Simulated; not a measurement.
**LuN: relaxation of cell and atoms with BLYP+D4**

LuN:

```xyz
2
Lattice="0.0000 2.3830 2.3830 2.3830 0.0000 2.3830 2.3830 2.3830 0.0000" Properties=species:S:1:pos:R:3 pbc="T T T"
Lu    0.0000    0.0000    0.0000
N     2.3830    2.3830    2.3830
```

* Program: an electronic-structure code
* Task: relaxation of cell and atoms
* Functional: BLYP
* Dispersion: D4
* Potentials or basis: built-in PAW
* Cutoff: 420 eV (not typed: the program's choice for these potentials)
* k mesh: 10 × 10 × 10
* Occupations: fermi-dirac, width 0.05 eV
* Spin: no spin polarisation

- Relaxed volume: 13.36 Å³/atom
- Relaxed cell: a = 3.356 Å, b = 3.356 Å, c = 3.356 Å, α = 60.00°, β = 60.00°, γ = 60.00°
- Space group after relaxing (to 0.05 Å): Fm-3m (No. 225)
- Energy gained by relaxing: 1.2 meV/atom
- Ionic steps: 6
- Pressure after relaxing: 0.0 GPa
- Band gap on the k mesh: 0.01 eV, indirect (least direct gap 0.65 eV)

The path:
```tsv
step	energy change (eV)	largest force (eV/Å)	volume (Å³)
1	0.0000	0.0000	27.06
2	-0.0028	0.0000	26.50
3	-0.0032	0.0000	26.73
4	-0.0023	0.0000	26.73
5	-0.0023	0.0000	26.72
6	-0.0023	0.0000	26.72
```

Final structure:
```yaml
crystal:
  lattice:
    - [0.00000, 2.37283, 2.37283]
    - [2.37283, 0.00000, 2.37283]
    - [2.37283, 2.37283, 0.00000]
  atoms:
    - { symbol: Lu, position: [0.00000, 0.00000, 0.00000] }
    - { symbol: N, position: [0.50000, 0.50000, 0.50000] }
```

Levels at points of the mesh, in eV from the valence-band top:
```tsv
k point	band 12	band 13	band 14	band 15	band 16	band 17	band 18	band 19
(0.00, 0.00, 0.00)	-3.35	0.00	0.00	0.00	3.17	3.17	3.17	3.69
(0.00, 0.00, -0.50)	-3.34	-3.34	-2.80	-2.80	5.97	6.79	6.79	7.10
(0.00, -0.50, -0.50)	-3.39	-2.31	-0.64	-0.64	0.01	7.38	7.65	8.59
```

Run time: 8.5 s on 2 threads of Arm Neoverse V1, on a shared host, peak memory 0.32 GiB.

Caveat: the plane-wave basis is chosen anew once the cell has moved, so the energies of steps on either side of that aren't comparable; the pressure holds a Pulay correction of +0.4 GPa for the finite cutoff; spin-orbit coupling is left out, which moves the levels of the heavy elements; the PAW data sets come from PBE, with cores solved anew for the run's functional, which leaves a small shift of forces and pressure. A k mesh can miss the band edges.
